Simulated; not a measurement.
**TiPt: computed DOS**

```
Ti Pt
1.0
     3.17930    0.00000    0.00000
     0.00000    3.17930    0.00000
     0.00000    0.00000    3.17930
Ti Pt
1 1
Direct
  0.50000 0.50000 0.50000
  0.00000 0.00000 0.00000
```

Structure from Materials Project entry mp-11552 (possibly hypothetical), not relaxed further.

Spin–orbit coupling is left out, though it moves levels of the heavy atoms by tenths of an eV or more.

All numbers below come from an electronic-structure code, DFT, r2SCAN, all-electron LAPW, scalar-relativistic.

Sampling and basis: a Γ-centred 11×11×11 k mesh, Fermi–Dirac smearing of 0.05 eV, basis error target 0.5 meV/atom, no spin polarisation.

Question: Which of the resolved shells contributes most within 0.3 eV of the Fermi level?

Answer: Ti 3d, with 71 % of all states there; Pt 5d follows with 18 %.

Question: Where is the centre of the filled Pt 5d states between -14 eV and the top of the filled states?

Answer: -4.03 eV from the Fermi level.

Question: Tabulate the density of states.

Answer: States per eV and cell, averaged over 0.6 eV, from -9.4 to 1.8 eV, with energies (bin centres) from the Fermi level; empty bins are left out. The partial columns, the largest 3 alone, are projections on Löwdin-orthogonalised atomic shells (those that the program's projection atoms carry: the occupied ones and, for some elements, an empty d or f shell; other empty shells have no column), summed over atoms of an element. Weights on diffuse s and p shells depend on that basis and aren't pure angular character.
| E (eV) | total | Pt 5d | Ti 3d | Pt 6s |
| --- | --- | --- | --- | --- |
| -9.2 | 0.02 | 0.00 | 0.00 | 0.01 |
| -8.6 | 0.11 | 0.00 | 0.00 | 0.05 |
| -8.0 | 0.19 | 0.00 | 0.00 | 0.09 |
| -7.4 | 0.29 | 0.02 | 0.01 | 0.14 |
| -6.8 | 0.51 | 0.09 | 0.03 | 0.24 |
| -6.2 | 1.28 | 0.51 | 0.19 | 0.43 |
| -5.6 | 2.20 | 1.57 | 0.31 | 0.15 |
| -5.0 | 3.00 | 2.41 | 0.38 | 0.06 |
| -4.4 | 3.71 | 2.96 | 0.54 | 0.08 |
| -3.8 | 3.81 | 3.18 | 0.44 | 0.11 |
| -3.2 | 2.71 | 2.12 | 0.34 | 0.09 |
| -2.6 | 1.07 | 0.58 | 0.24 | 0.06 |
| -2.0 | 0.91 | 0.35 | 0.31 | 0.07 |
| -1.4 | 0.27 | 0.12 | 0.07 | 0.03 |
| -0.8 | 1.45 | 0.57 | 0.62 | 0.11 |
| -0.2 | 2.22 | 0.49 | 1.42 | 0.05 |
| 0.4 | 3.75 | 0.52 | 2.93 | 0.07 |
| 1.0 | 3.11 | 0.32 | 2.63 | 0.05 |
| 1.6 | 2.03 | 0.19 | 1.77 | 0.02 |

Timing: the run behind this (2 atoms in its input) took 39 s of wall time on one thread (processor not recorded). The program was a development build.
